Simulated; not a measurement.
Runs of the program on EuZn2P2. Symmetry: P-3m1, No. 164, trigonal system. Conventional cell: a = 4.064 Å, b = 4.064 Å, c = 6.911 Å, α = 90.00°, β = 90.00°, γ = 120.00°. Eu (site symmetry -3m) has 6 P at 3.00 Å as nearest neighbours. Zn (site symmetry 3m) has 4 P at 2.44 to 2.51 Å as nearest neighbours. P (site symmetry 3m) is surrounded by 4 Zn at 2.44 to 2.51 Å. The cell is a database's computed one.

| task | level | U | cell | k mesh | cutoff (eV) | points for each segment of the path | hubbard projectors | double counting | mesh quality | gap on the mesh (eV) | pressure (GPa) | moment (μB) | relaxed volume (Å³/atom) | largest force (eV/Å) |
| --- | --- | --- | --- | --- | --- | --- | --- | --- | --- | --- | --- | --- | --- | --- |
| band structure | PBEsol+U | Eu f U = 6 eV | as given | 8 × 8 × 4 | 420 | 14 | ortho-atomic (the default) | fll (the default) | not flagged | 0.14 | -1.6 | 7.00 | - | 0.04 |
| single point | PBE0 | - | as given | 4 × 4 × 3 | 420 | - | - | - | coarse | (b) | - | 7.00 | - | 0.09 |
| relaxation of cell and atoms | PBEsol+D4 | - | relaxed | 8 × 8 × 4 | 420 | - | - | - | not flagged | - | 0.0 | 6.99 | 18.40 | - |
| relaxation of cell and atoms | r2SCAN | - | relaxed | 8 × 8 × 4 | 500 | - | - | - | not flagged | none | 0.0 | 7.00 | 19.66 | 0.01 |
| relaxation of cell and atoms | PBEsol+D3(BJ) | - | relaxed | 8 × 8 × 4 | 420 | - | - | - | not flagged | none | 0.0 | (a) | 18.02 | - |

Alike in all rows: potentials or basis built-in PAW; spin collinear, ferromagnetic start; smearing fermi-dirac 0.05 eV.

Q: Estimate the missing entries.

A: (a) 6.98; (b) 1.25.

Caveats: some runs use coarse meshes; spin-orbit coupling is left out, which moves the levels of the heavy elements; a cell with one magnetic atom can't hold antiferromagnetic order, which such compounds often take; the PAW data sets come from PBE, with cores solved anew for the run's functional, which leaves a small shift of forces and pressure; the magnetic or orbital state may not be the lowest (some runs); the plane-wave basis is chosen anew once the cell has moved, so the energies of steps on either side of that aren't comparable (some runs); without U or exact exchange the f levels are misplaced, which can close gaps and shift moments and volumes (some runs); odd divisions of the mesh miss points on the zone boundary, where band edges often lie, so the gap on the mesh can be too wide (some runs).

A k mesh can miss the band edges, and the runs leave out spin-orbit coupling on Eu.

A gap of «none» marks a metal or a gap under the smearing width.

Not every run made on this cell is shown here.

Wall times with 5 atoms in the input: PBEsol+U band structure, 36 s; PBE0 single point, 51 s; PBEsol+D4 cell relaxation, 58 s; r2SCAN cell relaxation, 1.7 min; PBEsol+D3(BJ) cell relaxation, 2.4 min. They ran on 2 threads of various Arm Neoverse and Intel Xeon processors. Launch command of the longest: `dft run input.yaml --threads 2 --pin off --max-ram 5632MiB --backend cpu --events-out ev --progress --plain --runs-dir out`. The times give a sense of scale, and aren't a controlled comparison. The hosts were shared, so the times are rough. The program was a development build.
